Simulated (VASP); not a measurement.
# Bi2Te2Se (R-3m) in VASP: further runs

Aim: see how the results for Bi2Te2Se move with the level of theory and the settings. Levels: LDA, PBE. Tasks: band structure.

All numbers are computed with VASP 6.6.1; they aren't measurements. Logs are shortened: lines on timing, memory, paths and dates and some standing lists are left out, and cuts for length are marked.

### 1 The crystal as given

It takes space group R-3m (No. 166, trigonal). The conventional cell has a = 4.322 Å, b = 4.322 Å, c = 31.757 Å, α = 90.00°, β = 90.00°, γ = 120.00°. Around Bi (site symmetry 3m) lie 3 Te at 3.05 Å and 3 Se at 3.11 Å. Around Te (site symmetry 3m) lie 3 Bi at 3.05 Å. Se (site symmetry -3m) is surrounded by 6 Bi at 3.11 Å.

The cell is a database's computed one.

### 2 Band structure, LDA

The input, INCAR:

```
SYSTEM = Bi2Te2Se
ALGO = Normal ; EDIFF = 1E-6
ENCUT = 520 ; GGA = CA
ISIF = 2 ; ISMEAR = 0
KPAR = 2 ; LASPH = .TRUE.
LCHARG = .FALSE. ; LREAL = .FALSE.
LWAVE = .FALSE. ; NELM = 80
PREC = Accurate ; SIGMA = 0.02
```

The input, KPOINTS:

```
k-points
0
G
  8 8 8
  0 0 0
```

The input, POSCAR:

```
Bi2Te2Se
1.0
    2.1609687617      1.2476358963     10.5855712543
   -2.1609687617      1.2476358963     10.5855712543
    0.0000000000     -2.4952717926     10.5855712543
Bi Te Se
2 2 1
Direct
    0.3917212400      0.3917212400      0.3917212400
    0.6082787600      0.6082787600      0.6082787600
    0.7804048700      0.7804048700      0.7804048700
    0.2195951300      0.2195951300      0.2195951300
    0.0000000000      0.0000000000      0.0000000000
```

The input, KPOINTS_OPT:

```
path GLB1,BZGX,QFP1Z,LP
10
line-mode
reciprocal
 0.0000000000  0.0000000000  0.0000000000  G
 0.5000000000  0.0000000000  0.0000000000  L

 0.5000000000  0.0000000000  0.0000000000  L
 0.5000000000  0.1759276236 -0.1759276236  B1

 0.8240723764  0.5000000000  0.1759276236  B
 0.5000000000  0.5000000000  0.5000000000  Z

 0.5000000000  0.5000000000  0.5000000000  Z
 0.0000000000  0.0000000000  0.0000000000  G

 0.0000000000  0.0000000000  0.0000000000  G
 0.3379638118  0.0000000000 -0.3379638118  X

 0.6620361882  0.3379638118  0.0000000000  Q
 0.5000000000  0.5000000000  0.0000000000  F

 0.5000000000  0.5000000000  0.0000000000  F
 0.6620361882  0.6620361882  0.1759276236  P1

 0.6620361882  0.6620361882  0.1759276236  P1
 0.5000000000  0.5000000000  0.5000000000  Z

 0.5000000000  0.0000000000  0.0000000000  L
 0.8240723764  0.3379638118  0.3379638118  P
```

Potentials or basis: VASP PAW LDA potentials, release 64 (Bi_d, Te, Se).

The run is started by

```bash
> cat potpaw_LDA.64/Bi_d/POTCAR potpaw_LDA.64/Te/POTCAR potpaw_LDA.64/Se/POTCAR > POTCAR
> mpirun -np 2 vasp_std > vasp.out
```

OUTCAR:

```text
SYSTEM = Bi2Te2Se
   EDIFF = 1E-6
   ENCUT = 520
   GGA = CA
   ISIF = 2
   ISMEAR = 0
   LASPH = .TRUE.
   LREAL = .FALSE.
   NELM = 80
   PREC = Accurate

 ion  position               nearest neighbor table
   1  0.392  0.392  0.392-   3 3.05   3 3.05   3 3.05   5 3.11   5 3.11   5 3.11
   2  0.608  0.608  0.608-   4 3.05   4 3.05   4 3.05   5 3.11   5 3.11   5 3.11
   3  0.780  0.780  0.780-   1 3.05   1 3.05   1 3.05
   4  0.220  0.220  0.220-   2 3.05   2 3.05   2 3.05
   5  0.000  0.000  0.000-   2 3.11   2 3.11   1 3.11   1 3.11   2 3.11   1 3.11

  LATTYP: Found a trigonal (rhomboedric) cell.
 ALAT       =    10.8756930859
 COS(alpha) =     0.9210389187

  Lattice vectors:

 A1 = (   2.1609687617,   1.2476358963,  10.5855712543)
 A2 = (  -2.1609687617,   1.2476358963,  10.5855712543)
 A3 = (   0.0000000000,  -2.4952717926,  10.5855712543)

Analysis of symmetry for initial positions (statically):
=====================================================================
 Subroutine PRICEL returns:
 Original cell was already a primitive cell.

 Routine SETGRP: Setting up the symmetry group for a
 trigonal (rhombohedral) supercell.

 Subroutine GETGRP returns: Found 12 space group operations
 (whereof 12 operations were pure point group operations)
 out of a pool of 12 trial point group operations.

The static configuration has the point symmetry D_3d.

Analysis of symmetry for dynamics (positions and initial velocities):
=====================================================================
 Subroutine PRICEL returns:
 Original cell was already a primitive cell.

 Routine SETGRP: Setting up the symmetry group for a
 trigonal (rhombohedral) supercell.

 Subroutine GETGRP returns: Found 12 space group operations
 (whereof 12 operations were pure point group operations)
 out of a pool of 12 trial point group operations.

The dynamic configuration has the point symmetry D_3d.

 Subroutine INISYM returns: Found 12 space group operations
 (whereof 12 operations are pure point group operations),
 and found     1 'primitive' translations

----------------------------------------------------------------------------------------

                                     Primitive cell

  volume of cell :     171.2387

  direct lattice vectors                    reciprocal lattice vectors
     2.160968762  1.247635896 10.585571254     0.231377708  0.133585982  0.031489404
    -2.160968762  1.247635896 10.585571254    -0.231377708  0.133585982  0.031489404
     0.000000000 -2.495271793 10.585571254     0.000000000 -0.267171964  0.031489404

  length of vectors
    10.875693086 10.875693086 10.875693086     0.269021265  0.269021265  0.269021265

  position of ions in fractional coordinates (direct lattice)
     0.391721240  0.391721240  0.391721240
     0.608278760  0.608278760  0.608278760
     0.780404870  0.780404870  0.780404870
     0.219595130  0.219595130  0.219595130
     0.000000000  0.000000000  0.000000000

  ion indices of the primitive-cell ions
   primitive index   ion index
                 1           1
                 2           2
                 3           3
                 4           4
                 5           5

----------------------------------------------------------------------------------------

 KPOINTS: k-points

Automatic generation of k-mesh.
 Grid dimensions read from file:
 generate k-points for:    8    8    8

 Generating k-lattice:

  Cartesian coordinates                     Fractional coordinates (reciprocal lattice)
     0.028922214  0.016698248  0.003936176     0.125000000  0.000000000  0.000000000
    -0.028922214  0.016698248  0.003936176     0.000000000  0.125000000  0.000000000
     0.000000000 -0.033396496  0.003936176     0.000000000  0.000000000  0.125000000

  Length of vectors
     0.033627658  0.033627658  0.033627658

  Shift w.r.t. Gamma in fractional coordinates (k-lattice)
     0.000000000  0.000000000  0.000000000

 Subroutine IBZKPT returns following result:
 ===========================================

 Found     65 irreducible k-points:

 Following reciprocal coordinates:
            Coordinates               Weight
  0.000000  0.000000  0.000000      1.000000
  0.125000 -0.000000  0.000000      6.000000
  0.250000 -0.000000  0.000000      6.000000
  0.375000  0.000000  0.000000      6.000000
  0.500000 -0.000000  0.000000      3.000000
  0.125000  0.125000  0.000000      6.000000
[... 16 lines left out ...]
  0.250000  0.125000  0.125000      6.000000
  0.375000  0.125000  0.125000      6.000000
 [... further k-points ...]
   k-points           NKPTS =     65   k-points in BZ     NKDIM =     65   number of bands    NBANDS=     28
   number of dos      NEDOS =    301   number of ions     NIONS =      5
   total plane-waves  NPLWV = 592704
   dimension x,y,z NGX =    84 NGY =   84 NGZ =   84
   dimension x,y,z NGXF=   168 NGYF=  168 NGZF=  168
   ions per type =               2   2   1
   NGX,Y,Z   is equivalent  to a cutoff of  12.84, 12.84, 12.84 a.u.
   NGXF,Y,Z  is equivalent  to a cutoff of  25.68, 25.68, 25.68 a.u.
 SYSTEM =  Bi2Te2Se
   PREC   = accura    normal or accurate (medium, high low for compatibility)
   ISTART =      0    job   : 0-new  1-cont  2-samecut
   ICHARG =      2    charge: 1-file 2-atom 10-const
   ISPIN  =      1    spin polarized calculation?
   LNONCOLLINEAR =      F non collinear calculations
   LSORBIT =      F    spin-orbit coupling
   LASPH  =      T    aspherical Exc in radial PAW
   ENCUT  =  520.0 eV  38.22 Ry    6.18 a.u.  20.22 20.22 20.22*2*pi/ulx,y,z
   NELM   =     80;   NELMIN=  2; NELMDL= -5     # of ELM steps
   EDIFF  = 0.1E-05   stopping-criterion for ELM
   LREAL  =      F    real-space projection
   EDIFFG = 0.1E-04   stopping-criterion for IOM
   NSW    =      0    number of steps for IOM
   IBRION =     -1    ionic relax: 0-MD 1-quasi-New 2-CG
   NFREE  =      0    steps in history (QN), initial steepest desc. (CG)
   ISIF   =      2    stress and relaxation
   ISYM   =      2    0-nonsym 1-usesym 2-fastsym
   POTIM  = 0.5000    time-step for ionic-motion
   TEBEG  =    0.0;   TEEND  =   0.0 temperature during run
   PSTRESS=    0.0 pullay stress
   NELECT =      48.0000    total number of electrons
   NUPDOWN=      -1.0000    fix difference up-down
   EMIN   =  10.00;   EMAX   =-10.00  energy-range for DOS
   EFERMI =   0.00;   METHOD = LEGACY
   ISMEAR =     0;   SIGMA  =   0.02  broadening in eV -4-tet -1-fermi 0-gaus
   EFERMI_NEDOS =   21; number of points for ismear=-14 and -15
   IALGO  =     38    algorithm
   IMIX   =      4    mixing-type and parameters
     AMIX     =   0.40;   BMIX     =  1.00
     AMIX_MAG =   1.60;   BMIX_MAG =  1.00
  volume/ion in A,a.u.               =      34.25       231.12
  Fermi-wavevector in a.u.,A,eV,Ry     =   1.071407  2.024666 15.618313  1.147914
  Thomas-Fermi vector in A             =   2.207147
   LORBIT       =      0    0 simple, 1 ext, 2 COOP (PROOUT), +10 PAW based schemes
   GGA     = CA    functional components
   LHFCALC =     F    Hartree Fock is set to
   AEXX    =    0.0000 exact exchange contribution
   IVDW    =     0    specifies the selected vdW correction
   LEPSILON=     F    determine dielectric tensor
   LRPA    =     F    only Hartree local field effects (RPA)
 non-spin polarized calculation
 Gauss-broadening in eV      SIGMA  =   0.02
  energy-cutoff  :      520.00
  volume of cell :      171.24
 maximum number of plane-waves:      4636
 NGX is ok and might be reduce to    84
   NGX = 41   NGY = 41   NGZ = 41

 number of electron      47.9999994 magnetization

 Free energy of the ion-electron system (eV)
  ---------------------------------------------------
  ext. energy  EPLUGINS =         0.00000000
  ---------------------------------------------------
  free energy    TOTEN  =       -22.15002860 eV

  energy without entropy =      -22.15002860  energy(sigma->0) =      -22.15002860

 E-fermi :   4.7333     XC(G=0):  -9.3012

 val. band max:        4.6243826588   @ k =   0.0000   0.0000   0.0000
 cond. band min:       4.9786938232   @ k =   0.0000   0.0000   0.0000
 fundamental gap:      0.3543111644
 Fermi energy:         4.7333188512

 k-point     1 :       0.0000    0.0000    0.0000
  band No.  band energies     occupation
      1     -18.1560      2.00000
      2     -18.1560      2.00000
      3     -18.1536      2.00000
      4     -18.1536      2.00000
      5     -18.1426      2.00000
      6     -18.1409      2.00000
[... 20 lines left out ...]
     27       5.9674      0.00000
     28       6.7579      0.00000

 k-point     2 :       0.1250   -0.0000    0.0000
  band No.  band energies     occupation
      1     -18.1575      2.00000
      2     -18.1546      2.00000
      3     -18.1540      2.00000
      4     -18.1516      2.00000
      5     -18.1423      2.00000
      6     -18.1413      2.00000
[... 20 lines left out ...]
     27       6.4461      0.00000
     28       6.7705      0.00000

 k-point     3 :       0.2500   -0.0000    0.0000
  band No.  band energies     occupation
      1     -18.1617      2.00000
      2     -18.1578      2.00000
      3     -18.1500      2.00000
      4     -18.1477      2.00000
      5     -18.1449      2.00000
      6     -18.1408      2.00000
[... 20 lines left out ...]
     27       6.8430      0.00000
     28       7.3184      0.00000

 k-point     4 :       0.3750    0.0000    0.0000
  band No.  band energies     occupation
      1     -18.1666      2.00000
      2     -18.1615      2.00000
      3     -18.1487      2.00000
      4     -18.1472      2.00000
      5     -18.1448      2.00000
      6     -18.1427      2.00000
[... 578 lines left out ...]
     27       5.9885      0.00000
     28       6.7453      0.00000

 k-point    23 :       0.2500    0.1250    0.1250
  band No.  band energies     occupation
      1     -18.1575      2.00000
      2     -18.1547      2.00000
      3     -18.1540      2.00000
      4     -18.1516      2.00000
      5     -18.1423      2.00000
      6     -18.1413      2.00000
[... 20 lines left out ...]
     27       6.5100      0.00000
     28       6.7458      0.00000

 k-point    24 :       0.3750    0.1250    0.1250
  band No.  band energies     occupation
      1     -18.1617      2.00000
      2     -18.1578      2.00000
      3     -18.1500      2.00000
      4     -18.1477      2.00000
      5     -18.1448      2.00000
      6     -18.1408      2.00000
[... 20 lines left out ...]
     27       6.8241      0.00000
     28       7.4008      0.00000

 [... further k-points ...]

------------------------ aborting loop because EDIFF is reached ----------------------------------------

  FORCE on cell =-STRESS in cart. coord.  units (eV):
  Direction    XX          YY          ZZ          XY          YZ          ZX
  --------------------------------------------------------------------------------------
  -------------------------------------------------------------------------------------
  Total       -2.6556664     -2.6556664     -2.8060064      0.0000000      0.0000000      0.0000000
  in kB      -24.8474715    -24.8474715    -26.2541120      0.0000000      0.0000000      0.0000000
  external PRESSURE =     -25.3163517 kB  Pullay stress =       0.0000000 kB

 VOLUME and BASIS-vectors are now :
 -----------------------------------------------------------------------------
  energy-cutoff  :      520.00
  volume of cell :      171.24
      direct lattice vectors                 reciprocal lattice vectors
     2.160968762  1.247635896 10.585571254     0.231377708  0.133585982  0.031489404
    -2.160968762  1.247635896 10.585571254    -0.231377708  0.133585982  0.031489404
     0.000000000 -2.495271793 10.585571254     0.000000000 -0.267171964  0.031489404

 POSITION                                       TOTAL-FORCE (eV/Angst)
 -----------------------------------------------------------------------------------
      0.00000      0.00000     12.43978         0.000000      0.000000     -0.030880
      0.00000      0.00000     19.31693         0.000000     -0.000000      0.030880
      0.00000      0.00000     24.78309         0.000000      0.000000     -0.103610
      0.00000      0.00000      6.97362         0.000000      0.000000      0.103610
      0.00000      0.00000      0.00000         0.000000     -0.000000     -0.000000
 -----------------------------------------------------------------------------------
    total drift:                               -0.000000     -0.000000     -0.000000

  FREE ENERGIE OF THE ION-ELECTRON SYSTEM (eV)
  ---------------------------------------------------
  free  energy   TOTEN  =       -22.1500285993 eV

  energy  without entropy=      -22.1500285993  energy(sigma->0) =      -22.15002860
```

Wall time 20 min (2 MPI ranks of Intel Xeon 6975P-C (Granite Rapids), shared host); peak memory 1.2 GiB.

Results:

```
Free energy             : -22.1500 eV
Pressure                : -2.5 GPa
Largest force           : 0.104 eV/Å
Band gap on the k mesh  : 0.35 eV, direct
Band gap along the path : 0.35 eV, direct
```

Forces on the atoms (eV/Å):
```
Bi   0.000  0.000 -0.031
Bi   0.000  0.000  0.031
Te   0.000  0.000 -0.104
Te   0.000  0.000  0.104
Se   0.000  0.000  0.000
```

Levels at the corners of the path, in eV from the valence-band top:
```
point  band 22  band 23  band 24  band 25  band 26  band 27
    Γ    -0.61    -0.61     0.00     0.35     1.34     1.34
    L    -1.61    -0.82    -0.53     1.02     1.96     2.83
    L    -1.61    -0.82    -0.53     1.02     1.96     2.83
   B1    -1.47    -0.75    -0.55     1.54     2.27     2.84
    B    -1.47    -0.75    -0.55     1.54     2.27     2.84
    Z    -0.72    -0.72    -0.54     0.77     1.50     1.50
    Z    -0.72    -0.72    -0.54     0.77     1.50     1.50
    Γ    -0.61    -0.61     0.00     0.35     1.34     1.34
    Γ    -0.61    -0.61     0.00     0.35     1.34     1.34
    X    -1.43    -0.82    -0.54     1.55     2.51     2.57
    Q    -1.43    -0.82    -0.54     1.55     2.51     2.57
    F    -1.36    -1.04    -0.93     1.56     1.70     2.38
    F    -1.36    -1.04    -0.93     1.56     1.70     2.38
   P1    -1.07    -1.05    -0.98     1.46     1.83     2.24
   P1    -1.07    -1.05    -0.98     1.46     1.83     2.24
    Z    -0.72    -0.72    -0.54     0.77     1.50     1.50
    L    -1.61    -0.82    -0.53     1.02     1.96     2.83
    P    -1.07    -1.05    -0.98     1.46     1.83     2.24
```

Caveat: spin-orbit coupling is left out, which as a rule narrows the gap of such compounds by several tenths of an eV.

### 3 Band structure, PBE

INCAR: that of step 2 with these lines changed.

```diff
@@ -2,3 +2,3 @@
 ALGO = Normal ; EDIFF = 1E-6
-ENCUT = 520 ; GGA = CA
+ENCUT = 520 ; GGA = PE
 ISIF = 2 ; ISMEAR = 0
```

KPOINTS is that of step 2.

POSCAR is that of step 2.

KPOINTS_OPT is that of step 2.

Potentials or basis: VASP PAW PBE potentials, release 64 (Bi_d, Te, Se).

The run is started by

```bash
> cat potpaw_PBE.64/Bi_d/POTCAR potpaw_PBE.64/Te/POTCAR potpaw_PBE.64/Se/POTCAR > POTCAR
> mpirun -np 2 vasp_std > vasp.out
```

Run time: 19 min. Hardware: 2 MPI ranks of Intel Xeon 6975P-C (Granite Rapids), shared host; peak memory 1.3 GiB.

The run converged. Its results:

```
Free energy             : -19.0794 eV
Pressure                : 0.9 GPa
Largest force           : 0.150 eV/Å
Band gap on the k mesh  : 0.46 eV, direct
Band gap along the path : 0.46 eV, direct
```

Forces on the atoms (eV/Å):
```
Bi   0.000  0.000 -0.055
Bi   0.000  0.000  0.055
Te   0.000  0.000  0.150
Te   0.000  0.000 -0.150
Se   0.000  0.000  0.000
```

Levels at the corners of the path, in eV from the valence-band top:
```
point  band 20  band 21  band 22  band 23  band 24  band 25  band 26  band 27  band 28
    Γ    -1.02    -1.02    -0.62    -0.62     0.00     0.46     1.40     1.40     2.21
    L    -2.47    -2.16    -1.59    -0.83    -0.53     1.11     2.01     2.89     3.13
    L    -2.47    -2.16    -1.59    -0.83    -0.53     1.11     2.01     2.89     3.13
   B1    -2.65    -2.28    -1.46    -0.75    -0.55     1.62     2.35     2.90     3.51
    B    -2.65    -2.28    -1.46    -0.75    -0.55     1.62     2.35     2.90     3.51
    Z    -0.94    -0.94    -0.73    -0.73    -0.51     0.84     1.55     1.55     2.12
    Z    -0.94    -0.94    -0.73    -0.73    -0.51     0.84     1.55     1.55     2.12
    Γ    -1.02    -1.02    -0.62    -0.62     0.00     0.46     1.40     1.40     2.21
    Γ    -1.02    -1.02    -0.62    -0.62     0.00     0.46     1.40     1.40     2.21
    X    -2.49    -2.44    -1.43    -0.82    -0.54     1.63     2.58     2.65     3.71
    Q    -2.49    -2.44    -1.43    -0.82    -0.54     1.63     2.58     2.65     3.71
    F    -2.00    -1.76    -1.34    -1.05    -0.93     1.65     1.77     2.43     3.00
    F    -2.00    -1.76    -1.34    -1.05    -0.93     1.65     1.77     2.43     3.00
   P1    -2.04    -2.03    -1.06    -1.05    -0.99     1.54     1.91     2.29     3.03
   P1    -2.04    -2.03    -1.06    -1.05    -0.99     1.54     1.91     2.29     3.03
    Z    -0.94    -0.94    -0.73    -0.73    -0.51     0.84     1.55     1.55     2.12
    L    -2.47    -2.16    -1.59    -0.83    -0.53     1.11     2.01     2.89     3.13
    P    -2.04    -2.03    -1.06    -1.05    -0.99     1.54     1.91     2.29     3.03
```

Caveat: spin-orbit coupling is left out, which as a rule narrows the gap of such compounds by several tenths of an eV.
